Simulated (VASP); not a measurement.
A run of VASP 6.6.1 is set up as follows.

Contents of INCAR:

```
PREC = Accurate
ENCUT = 600
EDIFF = 1E-6
ISMEAR = -1
SIGMA = 0.05
LREAL = F
LASPH = T
NELM = 80
ALGO = Fast
ISIF = 3
LWAVE = F
LCHARG = F
GGA = CA
IBRION = 2
NSW = 40
EDIFFG = -0.005
```

Contents of KPOINTS:

```
regular mesh
0
Gamma
  5 5 7
```

Contents of POSCAR:

```
WO3
1.0
    5.3031000000      0.0000000000      0.0000000000
    0.0000000000      5.3031000000      0.0000000000
    0.0000000000      0.0000000000      3.9348000000
W O
2 6
Direct
    0.5000000000      0.0000000000      0.9336000000
    0.0000000000      0.5000000000      0.0664000000
    0.2500000000      0.7500000000      0.0000000000
    0.7500000000      0.7500000000      0.0000000000
    0.7500000000      0.2500000000      0.0000000000
    0.2500000000      0.2500000000      0.0000000000
    0.5000000000      0.0000000000      0.4940000000
    0.0000000000      0.5000000000      0.5060000000
```

Potentials or basis: VASP PAW LDA potentials, release 64 (W_sv, O).

Launch:

```sh
$ cat potpaw_LDA.64/W_sv/POTCAR potpaw_LDA.64/O/POTCAR > POTCAR
$ mpirun -np 1 vasp_std > vasp.out
```

Q: What does it give for the relaxed volume?

A: 13.65 Å³/atom.

Q: Predict the band gap on the k mesh.

A: 0.50 eV, indirect (least direct gap 0.51 eV).

Q: Estimate the space group after relaxing (to 0.05 Å).

A: P4/nmm (No. 129).

The path:
```tsv
step	energy change (eV)	largest force (eV/Å)	pressure (GPa)	volume (Å³)
1	0.0000	1.3509	0.56	110.66
2	0.3028	2.1016	-5.40	111.43
3	-0.0365	0.1671	-1.39	110.83
4	-0.0366	0.2110	-1.32	110.82
5	-0.0620	0.1596	0.55	109.37
6	-0.0647	0.1267	1.44	108.75
7	-0.0613	0.2765	-1.55	109.58
8	-0.0695	0.0484	0.10	109.11
9	-0.0695	0.0534	0.07	109.12
10	-0.0697	0.0528	0.01	109.19
11	-0.0698	0.0737	-0.06	109.26
12	-0.0699	0.0515	-0.08	109.27
13	-0.0700	0.0140	-0.13	109.30
14	-0.0701	0.0144	-0.07	109.27
15	-0.0701	0.0242	0.15	109.19
16	-0.0701	0.0183	0.09	109.21
17	-0.0702	0.0120	0.07	109.21
18	-0.0701	0.0024	0.03	109.22
```

Caveat: spin-orbit coupling is left out, which moves the levels of the heavy elements; an odd mesh through Γ misses points on the zone boundary, where band edges often lie.

Cost: the LDA cell relaxation behind this (8 atoms in its input) took 15 min on one MPI rank of Intel Xeon Platinum 8488C (Sapphire Rapids). The host was shared with other jobs.
